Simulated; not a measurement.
This was printed by a script on the program, Python API, for a comparison of functionals at one structure of CaHCl, space group P4/nmm. What did the script look like? Use (first run): BLYP, PAW, the default cutoff (420 eV here), 6×6×4 k-points, fixed occupations. The script varies functional: blyp, r2scan, pbesol.

The script reads `cahcl.cif`:
```cif
data_CaHCl
_cell_length_a 3.851000
_cell_length_b 3.851000
_cell_length_c 6.861000
_cell_angle_alpha 90.00000
_cell_angle_beta 90.00000
_cell_angle_gamma 90.00000
_symmetry_space_group_name_H-M 'P 1'
_symmetry_Int_Tables_number 1
loop_
_symmetry_equiv_pos_as_xyz
'x, y, z'
loop_
_atom_site_label
_atom_site_type_symbol
_atom_site_fract_x
_atom_site_fract_y
_atom_site_fract_z
Ca1 Ca    0.000000    0.500000    0.146000
Ca2 Ca    0.500000    0.000000    0.854000
H3 H    0.000000    0.000000    0.000000
H4 H    0.500000    0.500000    0.000000
Cl5 Cl    0.000000    0.500000    0.695000
Cl6 Cl    0.500000    0.000000    0.305000
```

```console
$ python run_xc.py
[INFO]   functional   F/atom (eV)    iterations  gap by band count (eV)      k-points
[INFO]         blyp    -975.85138             7                   4.433            30
[INFO]       r2scan    -975.36917             7                   4.873            30
[INFO]       pbesol    -958.20050             7                   4.189            30
```

The script that was run (others could print the same):

`run_xc.py`:
```python
'''Functional comparison for CaHCl (totals differ with the potentials too).'''

import logging
import sys
import warnings

import dft as az
from ase.io import read

logging.basicConfig(stream=sys.stdout, format='[%(levelname)s] %(message)s')
log = logging.getLogger('dft_job')
log.setLevel(logging.INFO)

warnings.simplefilter('ignore', az.DeckWarning)

atoms = read('cahcl.cif')
cahcl = az.Crystal.from_ase(atoms)

job = cahcl.calculation().occupations('Fixed').pseudopotentials('paw').kpoints(6, 6, 4).band_table()

rows = []
for value in ['blyp', 'r2scan', 'pbesol']:
    r = job.functional(value).run(threads=1).report
    rows.append((value, r['free_energy_ev'] / len(r['lattice']['sites']), r['n_iterations'], r['gap_by_band_count_ev'], r['n_kpoints']))

log.info('  functional   F/atom (eV)    iterations  gap by band count (eV)      k-points')
for row in rows:
    log.info(f'{str(row[0]):>12s}  {row[1]:12.5f}  {row[2]:12d}  {row[3]:22.3f}  {row[4]:12d}')
```

Notes:
- Semilocal gaps usually lie well under measured ones.
- The structure is a deposited one; some such entries were measured under pressure or heat, so a shift against it needn't be the functional's error alone.
- Levels are Kohn-Sham eigenvalues on this mesh.
- Total energies of different functionals can't be compared; pressures, moments and gaps at this one structure can.
- It ran for 7.1 s on 1 thread of AMD EPYC 9R45 96-Core Processor (Zen 5) (shared host), peak memory 0.67 GiB.
